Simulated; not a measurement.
# TiBrO: a trial structure relaxed, part 2 of 4

Where does TiBrO go from the start given, structure reported for this formula (Pmmn, No. 59)?

DFT PBE, scalar-relativistic, plane waves, PAW. Earlier steps stand in the parts before.

### 3 Coarse relaxation

The input, input.yaml:

```yaml
crystal:
  lattice:
    - [3.487, 0.0, 0.0]
    - [0.0, 3.787, 0.0]
    - [0.0, 0.0, 8.529]
  atoms:
    - { symbol: Ti, position: [0.0, 0.5, 0.1108], spin: 0.71 }
    - { symbol: Ti, position: [0.5, 0.0, 0.8892], spin: 0.71 }
    - { symbol: Br, position: [0.5, 0.5, 0.328] }
    - { symbol: Br, position: [0.0, 0.0, 0.672] }
    - { symbol: O, position: [0.5, 0.5, 0.945] }
    - { symbol: O, position: [0.0, 0.0, 0.055] }
basis:
  ecutwfc: 420
kpoints:
  mp_grid: { grid: [6, 4, 2] }
hamiltonian:
  xc: pbe
scf:
  occupations: { method: gaussian, width: 0.1 }
  lower_state_search: "off"
output:
  forces: true
  stress: true
  eigenvalues: true
  populations: true
magnetization:
  spin_polarized: true
relax:
  adjacent_minimum: "off"
  f_tol: 0.04
  max_steps: 70
  cell: { stress_tol: 0.4 }
```

On the command line:

```console
$ dft run input.yaml --threads 1 --pin off --max-ram 2560MiB --backend cpu --events-out ev --progress --plain --runs-dir out
```

What it wrote:

```text
Warning: RAYON_NUM_THREADS=1 ignored (pool sized by the plan → 1); use --threads N
Engine: dft, aarch64-unknown-linux-gnu
Pseudopotentials: kind: paw
Pseudopotential: Ti, paw, valence charge 12, recommended cutoff 420 eV (normal), Ti.paw
Pseudopotential: Br, paw, valence charge 7, recommended cutoff 420 eV (normal), Br.paw
Pseudopotential: O, paw, valence charge 6, recommended cutoff 420 eV (normal), O.paw
Functional definition: PBE
  parameter kappa = 0.804
  parameter beta = 0.06672455060314922
  exchange = pbe_x(kappa = kappa, mu = beta*pi^2/3)
  correlation = pbe_c(beta = beta)
Crystal: 6 atoms, lattice volume = 112.628 Å³
Basis set: ecut = 420 eV, 2215 PW (Γ), exchange–correlation on 48×54×120 points (8 copies of the dense FFT grid, shifted against one another)
Bands: 32, of which v1, the nominal top of the filled ones, is band 25 counted from 1 (24 counted from 0)
Symmetry: 8 space group operations
Space group: Pmmn (ITA 59), of the structure as read, at distance tolerance 4.8e-5 Å
Magnetic group: BNS 59.405 (UNI 503), of the structure as read, at distance tolerance 4.8e-5 Å
k-points: 24 of 48
Non-local potential: Ti, projectors of the file, l = 0: 3, l = 1: 2, l = 2: 3, l = 3: 1
Non-local potential: Br, projectors of the file, l = 0: 2, l = 1: 2, l = 2: 2
Non-local potential: O, projectors of the file, l = 0: 2, l = 1: 2, l = 2: 1
PAW form: soft (Blöchl's): semilocal exchange-correlation on the pseudo side does not see the compensation charge
PAW one-centre angular grid: Ti, 590 points (default); XC on 64 Gauss nodes
PAW one-centre angular grid: Br, 110 points (default); XC on 64 Gauss nodes
PAW one-centre angular grid: O, 110 points (default); XC on 64 Gauss nodes
Initial density: superposition of atomic densities (chi_scale 0.1, normalization cell, long waves kept (reshape's long-wave potential 0.10 eV rms))
Starting moments: Σ|m| = 1.42 μB on 2 of 6 sites
Initial wavefunctions: pseudopotential atomic-orbital guess
Functional: x = pbe(κ = 0.804, μ = 0.2195149727645171), c = pbe(β = 0.06672455060314922)
SCF iter   1: F=—  HF=-11709.016391 eV  |F-HF|=—  |Δ(HF+E_count)|=         —  Δρ=3.04e-2 (↑3.04e-2 ↓2.99e-2)  dr2=8.49e0  dr2_m=7.24e-2  M=1.373 μB ∫|m|=1.527 μB  β_m=0.30  ethr=3.10e-3  ⟨swp⟩=6.2  Hψ=6829  notcnv=0
preconditioner: auto → Kerker (q_TF=auto, 2.383 Å⁻¹)  [metal: Δε(μ)=0.001 eV  Ē_g=8.003 eV  σ=0.100 eV  W_gap=0.00  n_scr=26 (ndim 8)  ℏωp=20.4 eV  f_vac=0.030  D(μ)=5.94/eV (n_scr^D=56)]
spin=Collinear: Kerker preconditioning applied to the charge; magnetization (m = ρ↑ − ρ↓) channel mixes plain (no charge-response kernel on spin).
SCF iter   2: F=—  HF=-11708.327988 eV  |F-HF|=—  |Δ(HF+E_count)|=   6.88e-1  Δρ=1.64e-2 (↑1.64e-2 ↓1.50e-2)  dr2=2.34e0  dr2_m=4.91e-2  M=1.392 μB ∫|m|=1.456 μB  β_m=0.30  ethr=3.10e-3  ⟨swp⟩=2.1  Hψ=2295  notcnv=0  defer=51
SCF iter   3: F=—  HF=-11708.189212 eV  |F-HF|=—  |Δ(HF+E_count)|=   1.39e-1  Δρ=1.13e-2 (↑1.13e-2 ↓8.86e-3)  dr2=9.10e-1  dr2_m=2.99e-2  M=1.448 μB ∫|m|=1.488 μB  β_m=0.30  ethr=3.10e-3  ⟨swp⟩=1.9  Hψ=1929  notcnv=0  defer=52
SCF iter   4: F=—  HF=-11708.096274 eV  |F-HF|=—  |Δ(HF+E_count)|=   9.29e-2  Δρ=6.19e-3 (↑6.19e-3 ↓6.03e-3)  dr2=1.29e-1  dr2_m=1.82e-2  M=1.509 μB ∫|m|=1.537 μB  β_m=0.30  ethr=1.82e-3  ⟨swp⟩=2.3  Hψ=2446  notcnv=0  defer=52
SCF iter   5: F=—  HF=-11708.097394 eV  |F-HF|=—  |Δ(HF+E_count)|=   1.12e-3  Δρ=4.83e-3 (↑4.83e-3 ↓4.39e-3)  dr2=5.71e-2  dr2_m=1.78e-2  M=1.604 μB ∫|m|=1.634 μB  β_m=1.00  ethr=2.59e-4  ⟨swp⟩=2.5  Hψ=2820  notcnv=0  defer=52
SCF iter   6: F=—  HF=-11708.132029 eV  |F-HF|=—  |Δ(HF+E_count)|=   3.46e-2  Δρ=5.10e-3 (↑5.10e-3 ↓3.39e-3)  dr2=3.34e-2  dr2_m=1.43e-2  M=1.806 μB ∫|m|=1.841 μB  β_m=1.00  ethr=1.14e-4  ⟨swp⟩=2.2  Hψ=2663  notcnv=0  defer=52
SCF iter   7: F=—  HF=-11708.147997 eV  |F-HF|=—  |Δ(HF+E_count)|=   1.60e-2  Δρ=2.01e-3 (↑1.39e-3 ↓2.01e-3)  dr2=6.66e-3  dr2_m=1.76e-3  M=1.877 μB ∫|m|=1.922 μB  β_m=1.00  ethr=6.68e-5  ⟨swp⟩=2.0  Hψ=2903  notcnv=0  defer=52
SCF iter   8: F=—  HF=-11708.156395 eV  |F-HF|=—  |Δ(HF+E_count)|=   8.40e-3  Δρ=1.33e-3 (↑1.30e-3 ↓1.33e-3)  dr2=2.76e-3  dr2_m=1.06e-3  M=1.922 μB ∫|m|=1.975 μB  β_m=0.30  ethr=1.33e-5  ⟨swp⟩=2.5  Hψ=2509  notcnv=0  defer=52
Mixer restart at iter 8: flushing history
spin-set hold released at iteration 8 (site moments contracting): the magnetisation degrees of freedom join the quasi-Newton model from the next iteration; the mixer history was flushed
SCF iter   9: F=—  HF=-11708.162913 eV  |F-HF|=—  |Δ(HF+E_count)|=   6.52e-3  Δρ=1.56e-3 (↑1.56e-3 ↓1.23e-3)  dr2=2.39e-3  dr2_m=1.37e-3  M=1.939 μB ∫|m|=1.994 μB  β_m=0.54  ethr=5.51e-6  ⟨swp⟩=1.5  Hψ=1648  notcnv=0  defer=52
SCF iter  10: F=—  HF=-11708.172138 eV  |F-HF|=—  |Δ(HF+E_count)|=   9.23e-3  Δρ=7.16e-4 (↑6.48e-4 ↓7.16e-4)  dr2=7.49e-4  dr2_m=2.87e-4  M=1.980 μB ∫|m|=2.045 μB  β_m=0.66  ethr=4.78e-6  ⟨swp⟩=2.0  Hψ=2728  notcnv=0  defer=52
SCF iter  11: F=—  HF=-11708.172553 eV  |F-HF|=—  |Δ(HF+E_count)|=   4.16e-4  Δρ=3.96e-4 (↑3.96e-4 ↓1.94e-4)  dr2=3.63e-4  dr2_m=2.30e-5  M=1.988 μB ∫|m|=2.059 μB  β_m=0.63  ethr=1.50e-6  ⟨swp⟩=2.1  Hψ=2623  notcnv=0  defer=52
SCF iter  12: F=—  HF=-11708.172548 eV  |F-HF|=—  |Δ(HF+E_count)|=   5.63e-6  Δρ=1.28e-4 (↑1.02e-4 ↓1.28e-4)  dr2=9.63e-5  dr2_m=6.17e-6  M=1.989 μB ∫|m|=2.059 μB  β_m=0.80  ethr=7.26e-7  ⟨swp⟩=2.0  Hψ=2158  notcnv=0  defer=52
SCF iter  13: F=—  HF=-11708.172576 eV  |F-HF|=—  |Δ(HF+E_count)|=   2.78e-5  Δρ=5.08e-5 (↑5.08e-5 ↓3.49e-5)  dr2=3.54e-5  dr2_m=5.13e-7  M=1.990 μB ∫|m|=2.061 μB  β_m=0.90  ethr=1.93e-7  ⟨swp⟩=2.5  Hψ=2200  notcnv=0  defer=52
SCF iter  14: F=—  HF=-11708.172579 eV  |F-HF|=—  |Δ(HF+E_count)|=   3.61e-6  Δρ=2.93e-5 (↑2.93e-5 ↓2.41e-5)  dr2=7.95e-6  dr2_m=3.18e-7  M=1.990 μB ∫|m|=2.062 μB  β_m=0.95  ethr=7.09e-8  ⟨swp⟩=2.1  Hψ=2132  notcnv=0  defer=52
SCF iter  15: F=—  HF=-11708.172578 eV  |F-HF|=—  |Δ(HF+E_count)|=   8.16e-7  Δρ=2.62e-5 (↑2.62e-5 ↓7.69e-6)  dr2=8.47e-7  dr2_m=1.77e-7  M=1.990 μB ∫|m|=2.062 μB  β_m=0.97  ethr=1.59e-8  ⟨swp⟩=2.1  Hψ=2376  notcnv=0  defer=52
SCF iter  16: F=—  HF=-11708.172578 eV  |F-HF|=—  |Δ(HF+E_count)|=   1.03e-7  Δρ=6.23e-6 (↑6.23e-6 ↓2.43e-6)  dr2=1.12e-7  dr2_m=7.66e-9  M=1.990 μB ∫|m|=2.062 μB  β_m=0.99  ethr=1.69e-9  ⟨swp⟩=2.1  Hψ=2393  notcnv=0  defer=52
iter 17 did not close the SCF: its close was put off until two iterations running show no level that it waits for move by more than its bar (scf_convergence_deferred on its scf_iter line)
SCF iter  17: F=-11708.172578 eV  HF=-11708.172578 eV  |F-HF|=2.34e-9  |Δ(HF+E_count)|=   1.44e-8  Δρ=1.12e-6 (↑1.12e-6 ↓9.51e-7)  dr2=6.15e-9  dr2_m=2.05e-10  M=1.990 μB ∫|m|=2.062 μB  β_m=0.99  ethr=2.00e-10  ⟨swp⟩=7.9  Hψ=5591  notcnv=0
iter 18 did not close the SCF: its close was put off until two iterations running show no level that it waits for move by more than its bar (scf_convergence_deferred on its scf_iter line)
SCF iter  18: F=-11708.172578 eV  HF=-11708.172578 eV  |F-HF|=5.48e-10  |Δ(HF+E_count)|=   4.05e-9  Δρ=3.99e-7 (↑3.99e-7 ↓3.51e-7)  dr2=6.29e-10  dr2_m=2.29e-11  M=1.990 μB ∫|m|=2.062 μB  β_m=1.00  ethr=1.23e-11  ⟨swp⟩=1.1  Hψ=4126  notcnv=0
SCF iter  19: F=-11708.172578 eV  HF=-11708.172578 eV  |F-HF|=7.09e-11  |Δ(HF+E_count)|=  6.51e-10  Δρ=1.88e-7 (↑1.88e-7 ↓1.04e-7)  dr2=1.14e-10  dr2_m=6.89e-12  M=1.990 μB ∫|m|=2.062 μB  ethr=1.26e-12  ⟨swp⟩=1.0  Hψ=4241  notcnv=0
the search or the solves at the SCF's close seem to have found levels that the self-consistency loop had missed (the run counts 1). By its estimate they hold under 1e-12 electrons; where the run keeps them, the occupations were computed again with them
SCF 1 converged in 19 iterations: F = -11708.172578 eV  dr2 = 1.14e-10
relax step   1: F+E_penalty+E_count = -11708.17257844 eV  Δ(F+E_penalty+E_count) = +0.000e0 eV  max|allowed force component| = 4.366e-1 eV/Å  Δτ_max = 0.0000 Å  P = +1.421 GPa  Ω = 112.628 Å³  (19 SCF iters, dr2 threshold 1.00e-7 eV, accepted)
[... from here on, the SCF cycles and remarks between the steps are left out ...]
relax step   2: F+E_penalty+E_count = -11708.22088598 eV  Δ(F+E_penalty+E_count) = -4.831e-2 eV  max|allowed force component| = 1.924e-1 eV/Å  Δτ_max = 0.1788 Å  P = +0.242 GPa  Ω = 120.939 Å³  energy of the carried Pulay correction = -1.115e-2 eV  (10 SCF iters, dr2 threshold 6.00e-7 eV, accepted)
relax step   3: F+E_penalty+E_count = -11708.24102512 eV  Δ(F+E_penalty+E_count) = -2.014e-2 eV  max|allowed force component| = 1.099e-1 eV/Å  Δτ_max = 0.0225 Å  P = -0.423 GPa  Ω = 121.178 Å³  energy of the carried Pulay correction = -1.146e-2 eV  (9 SCF iters, dr2 threshold 6.00e-7 eV, accepted)
relax step   4: F+E_penalty+E_count = -11708.27788712 eV  Δ(F+E_penalty+E_count) = -3.686e-2 eV  max|allowed force component| = 2.423e-1 eV/Å  Δτ_max = 0.0369 Å  P = +0.042 GPa  Ω = 120.520 Å³  energy of the carried Pulay correction = -1.060e-2 eV  (11 SCF iters, dr2 threshold 6.00e-7 eV, accepted)
relax step   5: F+E_penalty+E_count = -11708.29443921 eV  Δ(F+E_penalty+E_count) = -1.655e-2 eV  max|allowed force component| = 2.543e-1 eV/Å  Δτ_max = 0.0207 Å  P = -0.223 GPa  Ω = 121.243 Å³  energy of the carried Pulay correction = -1.154e-2 eV  (11 SCF iters, dr2 threshold 6.00e-7 eV, accepted)
relax step   6: F+E_penalty+E_count = -11708.34701683 eV  Δ(F+E_penalty+E_count) = -5.258e-2 eV  max|allowed force component| = 2.425e-1 eV/Å  Δτ_max = 0.0799 Å  P = +0.043 GPa  Ω = 121.344 Å³  energy of the carried Pulay correction = -1.167e-2 eV  (11 SCF iters, dr2 threshold 6.00e-7 eV, accepted)
relax step   7: F+E_penalty+E_count = -11708.17293090 eV  Δ(F+E_penalty+E_count) = +1.741e-1 eV  max|allowed force component| = 9.424e-1 eV/Å  Δτ_max = 0.1965 Å  P = +0.199 GPa  Ω = 119.300 Å³  energy of the carried Pulay correction = -9.011e-3 eV  (14 SCF iters, dr2 threshold 6.00e-7 eV, rejected (line search))
relax step   8: F+E_penalty+E_count = -11708.32266975 eV  Δ(F+E_penalty+E_count) = +2.435e-2 eV  max|allowed force component| = 6.259e-1 eV/Å  Δτ_max = 0.0330 Å  P = -0.605 GPa  Ω = 120.586 Å³  energy of the carried Pulay correction = -1.069e-2 eV  (24 SCF iters, rejected (line search))
relax step   9: F+E_penalty+E_count = -11708.29567562 eV  Δ(F+E_penalty+E_count) = +5.134e-2 eV  max|allowed force component| = 7.263e-1 eV/Å  Δτ_max = 0.0165 Å  P = -0.515 GPa  Ω = 120.965 Å³  energy of the carried Pulay correction = -1.118e-2 eV  (19 SCF iters, rejected (line search))
relax step  10: F+E_penalty+E_count = -11708.28078285 eV  Δ(F+E_penalty+E_count) = +6.623e-2 eV  max|allowed force component| = 7.630e-1 eV/Å  Δτ_max = 0.0083 Å  P = -0.476 GPa  Ω = 121.155 Å³  energy of the carried Pulay correction = -1.143e-2 eV  (14 SCF iters, rejected (line search))
relax step  11: F+E_penalty+E_count = -11708.27309943 eV  Δ(F+E_penalty+E_count) = +7.392e-2 eV  max|allowed force component| = 7.791e-1 eV/Å  Δτ_max = 0.0041 Å  P = -0.459 GPa  Ω = 121.250 Å³  energy of the carried Pulay correction = -1.155e-2 eV  (13 SCF iters, rejected (line search))
relax step  12: F+E_penalty+E_count = -11708.26920268 eV  Δ(F+E_penalty+E_count) = +7.781e-2 eV  max|allowed force component| = 7.869e-1 eV/Å  Δτ_max = 0.0021 Å  P = -0.451 GPa  Ω = 121.297 Å³  energy of the carried Pulay correction = -1.161e-2 eV  (11 SCF iters, rejected (line search))
relax step  13: F+E_penalty+E_count = -11708.26724029 eV  Δ(F+E_penalty+E_count) = +7.978e-2 eV  max|allowed force component| = 7.908e-1 eV/Å  Δτ_max = 0.0010 Å  P = -0.447 GPa  Ω = 121.321 Å³  energy of the carried Pulay correction = -1.164e-2 eV  (10 SCF iters, rejected (line search))
relax step  14: F+E_penalty+E_count = -11708.26625551 eV  Δ(F+E_penalty+E_count) = +8.076e-2 eV  max|allowed force component| = 7.927e-1 eV/Å  Δτ_max = 0.0005 Å  P = -0.445 GPa  Ω = 121.333 Å³  energy of the carried Pulay correction = -1.165e-2 eV  (9 SCF iters, rejected (line search))
relax step  15: F+E_penalty+E_count = -11708.26576220 eV  Δ(F+E_penalty+E_count) = +8.125e-2 eV  max|allowed force component| = 7.937e-1 eV/Å  Δτ_max = 0.0003 Å  P = -0.445 GPa  Ω = 121.339 Å³  energy of the carried Pulay correction = -1.166e-2 eV  (9 SCF iters, rejected (line search))
relax step  16: F+E_penalty+E_count = -11708.26551532 eV  Δ(F+E_penalty+E_count) = +8.150e-2 eV  max|allowed force component| = 7.942e-1 eV/Å  Δτ_max = 0.0001 Å  P = -0.444 GPa  Ω = 121.341 Å³  energy of the carried Pulay correction = -1.167e-2 eV  (9 SCF iters, rejected (line search))
relax step  17: F+E_penalty+E_count = -11708.26539183 eV  Δ(F+E_penalty+E_count) = +8.163e-2 eV  max|allowed force component| = 7.944e-1 eV/Å  Δτ_max = 0.0001 Å  P = -0.444 GPa  Ω = 121.343 Å³  energy of the carried Pulay correction = -1.167e-2 eV  (8 SCF iters, rejected (line search))
relax step  18: F+E_penalty+E_count = -11708.26526829 eV  Δ(F+E_penalty+E_count) = +8.175e-2 eV  max|allowed force component| = 7.946e-1 eV/Å  Δτ_max = 0.0000 Å  P = -0.444 GPa  Ω = 121.344 Å³  energy of the carried Pulay correction = -1.167e-2 eV  (8 SCF iters, rejected (line search))
relax step  19: F+E_penalty+E_count = -11708.27264682 eV  Δ(F+E_penalty+E_count) = +7.437e-2 eV  max|allowed force component| = 7.512e-1 eV/Å  Δτ_max = 0.0036 Å  P = -0.532 GPa  Ω = 121.351 Å³  energy of the carried Pulay correction = -1.168e-2 eV  (13 SCF iters, rejected (line search))
relax step  20: F+E_penalty+E_count = -11708.26905113 eV  Δ(F+E_penalty+E_count) = +7.797e-2 eV  max|allowed force component| = 7.730e-1 eV/Å  Δτ_max = 0.0018 Å  P = -0.488 GPa  Ω = 121.348 Å³  energy of the carried Pulay correction = -1.167e-2 eV  (12 SCF iters, rejected (line search))
relax step  21: F+E_penalty+E_count = -11708.26718319 eV  Δ(F+E_penalty+E_count) = +7.983e-2 eV  max|allowed force component| = 7.838e-1 eV/Å  Δτ_max = 0.0009 Å  P = -0.466 GPa  Ω = 121.346 Å³  energy of the carried Pulay correction = -1.167e-2 eV  (10 SCF iters, rejected (line search))
relax step  22: F+E_penalty+E_count = -11708.26623162 eV  Δ(F+E_penalty+E_count) = +8.079e-2 eV  max|allowed force component| = 7.892e-1 eV/Å  Δτ_max = 0.0004 Å  P = -0.455 GPa  Ω = 121.345 Å³  energy of the carried Pulay correction = -1.167e-2 eV  (10 SCF iters, rejected (line search))
relax step  23: F+E_penalty+E_count = -11708.26575143 eV  Δ(F+E_penalty+E_count) = +8.127e-2 eV  max|allowed force component| = 7.919e-1 eV/Å  Δτ_max = 0.0002 Å  P = -0.449 GPa  Ω = 121.345 Å³  energy of the carried Pulay correction = -1.167e-2 eV  (9 SCF iters, rejected (line search))
relax step  24: F+E_penalty+E_count = -11708.26551023 eV  Δ(F+E_penalty+E_count) = +8.151e-2 eV  max|allowed force component| = 7.933e-1 eV/Å  Δτ_max = 0.0001 Å  P = -0.446 GPa  Ω = 121.345 Å³  energy of the carried Pulay correction = -1.167e-2 eV  (9 SCF iters, rejected (line search))
relax step  25: F+E_penalty+E_count = -11708.26538935 eV  Δ(F+E_penalty+E_count) = +8.163e-2 eV  max|allowed force component| = 7.940e-1 eV/Å  Δτ_max = 0.0001 Å  P = -0.445 GPa  Ω = 121.345 Å³  energy of the carried Pulay correction = -1.167e-2 eV  (11 SCF iters, rejected (line search))
relax step  26: F+E_penalty+E_count = -11708.26532884 eV  Δ(F+E_penalty+E_count) = +8.169e-2 eV  max|allowed force component| = 7.943e-1 eV/Å  Δτ_max = 0.0000 Å  P = -0.444 GPa  Ω = 121.344 Å³  energy of the carried Pulay correction = -1.167e-2 eV  (8 SCF iters, rejected (line search))
relax step  27: F+E_penalty+E_count = -11708.26529857 eV  Δ(F+E_penalty+E_count) = +8.172e-2 eV  max|allowed force component| = 7.945e-1 eV/Å  Δτ_max = 0.0000 Å  P = -0.444 GPa  Ω = 121.344 Å³  energy of the carried Pulay correction = -1.167e-2 eV  (4 SCF iters, rejected (line search))
relax step  28: F+E_penalty+E_count = -11708.26528343 eV  Δ(F+E_penalty+E_count) = +8.173e-2 eV  max|allowed force component| = 7.946e-1 eV/Å  Δτ_max = 0.0000 Å  P = -0.444 GPa  Ω = 121.344 Å³  energy of the carried Pulay correction = -1.167e-2 eV  (7 SCF iters, rejected (line search))
relax step  29: F+E_penalty+E_count = -11708.26527586 eV  Δ(F+E_penalty+E_count) = +8.174e-2 eV  max|allowed force component| = 7.946e-1 eV/Å  Δτ_max = 0.0000 Å  P = -0.444 GPa  Ω = 121.344 Å³  energy of the carried Pulay correction = -1.167e-2 eV  (2 SCF iters, rejected (line search))
Step failed. What follows is not a result of the run: it is the report of the last solve that finished, which converged after 2 SCF iterations.
Magnetization: -0.0000 μB (25.0000 up, 25.0000 down)
Absolute magnetization: 0.0000 μB (∫|ρ↑−ρ↓|, with the PAW one-centre terms)
Spin contamination: 0.0000 ħ² per cell (⟨S²⟩ above its minimum at these occupations)
Per-site moments (μB) at R_I (Å): [(-4.0445604468552704e-6, 0.8348215283406459), (-4.044560446898887e-6, 0.8348215283406457), (-1.8031379511289007e-7, 1.0641285667742848), (-1.803137950619469e-7, 1.0641285667742848), (-4.5029988126206e-7, 0.8348215283406457), (-4.5029988126080726e-7, 0.8348215283406459)]
Free energy (F): -11708.265276 eV
Harris-Foulkes:  -11708.265276 eV  (|F-HF|=0.00e0)
Internal energy: -11708.214994 eV  (E = F + TS)
E sigma→0 (E₀):  -11708.240135 eV
Entropy (-TS):   -0.050282 eV (-8.380 meV/atom)
Fermi energy:    6.848938 eV
--- Per-component energies (eV) ---
  E_band       = -569.660918
  E_kinetic    = 1161.919173
  E_local      = -7053.767594  (includes V_loc(G=0)·N_el)
  E_nonlocal   = 250.601769
  E_hartree    = 3072.680056
  E_xc         = -872.121167
  E_vxc        = -640.228100  (∫ρ·V_xc dr)
  E_paw        = -6903.125072  (= ΣΔE_a)
  E_vpaw       = -433.551546  (= ΣTr[D̂ρ^β])
  E_aug_tail   = 0.005204  (compensation charges beyond the density's cutoff)
  E_ewald      = -1364.407362
  E_smearing   = -0.050282  (= −TS)
  E_closure    = -0.000000  (closes the sum)
  Σ components = -11708.265276   (vs F -11708.265276, Δ=0.00e0)
--- Forces (eV/Å), atoms counted from 1 ---
  atom   1  Ti    -0.00000000     0.00000000    -0.79459798
  atom   2  Ti     0.00000000     0.00000000     0.79459798
  atom   3  Br    -0.00000000     0.00000000     0.18978498
  atom   4  Br     0.00000000     0.00000000    -0.18978498
  atom   5  O      0.00000000     0.00000000    -0.15889361
  atom   6  O     -0.00000000     0.00000000     0.15889361
  max |Σ_I F_I| component: 2.78e-17 eV/Å
--- Stress (GPa, compression-positive) ---
       -1.983190       0.000000      -0.000000
        0.000000       0.363014      -0.000000
       -0.000000      -0.000000      -0.330459
  P = ⅓ Tr σ = -0.6502 GPa (-6.502 kbar)
--- Band table (eV; the first three rows and the last of 48) ---
  k-point 0 ↑: bands = ["-51.5338", "-51.4700", "-27.9267", "-27.8365", "-27.8151", "-27.7991", "-27.6875", "-27.5681", "-13.6784", "-13.0927", "-9.0696", "-9.0548", "0.1295", "0.2282", "0.4023", "0.8584", "1.4409", "2.3435", "2.5486", "3.5646", "3.6885", "3.7343", "4.0136", "4.3717", "6.0725", "6.8103", "7.3403", "7.5387", "7.6728", "7.9639", "8.8913", "9.1111"]
[... 3 lines left out ...]
End of that report.
Error: variable-cell relaxation stalled after 29 steps at max|allowed force component| = 2.42e-1 eV/Å and largest principal stress residual = 6.89e-1 GPa on the free part of the cell. The steepest-descent line search rejected every trial down to 3.5e-6 Å displacement and 3.0e-7 strain, where the enthalpy objective changed by +8.17e-2 eV while forces and stress predict -3.81e-6 eV. More steps can't fix this, so tighten `scf.convergence` (under a hybrid functional `scf.exx.energy_threshold` too), narrow the smearing (`scf.occupations.width`), refine the k-mesh (`kpoints`) and, where the input allows it, the basis (`basis.ecutwfc`); on support functions, whose energy steps where a tile of their grid comes into a function's region or empty sites are laid anew, set a coarser threshold on the stress
```

Wall time 6.6 min (1 thread of Arm Neoverse V2, shared host); peak memory 0.46 GiB.


(Continued in part 3 of 4.)
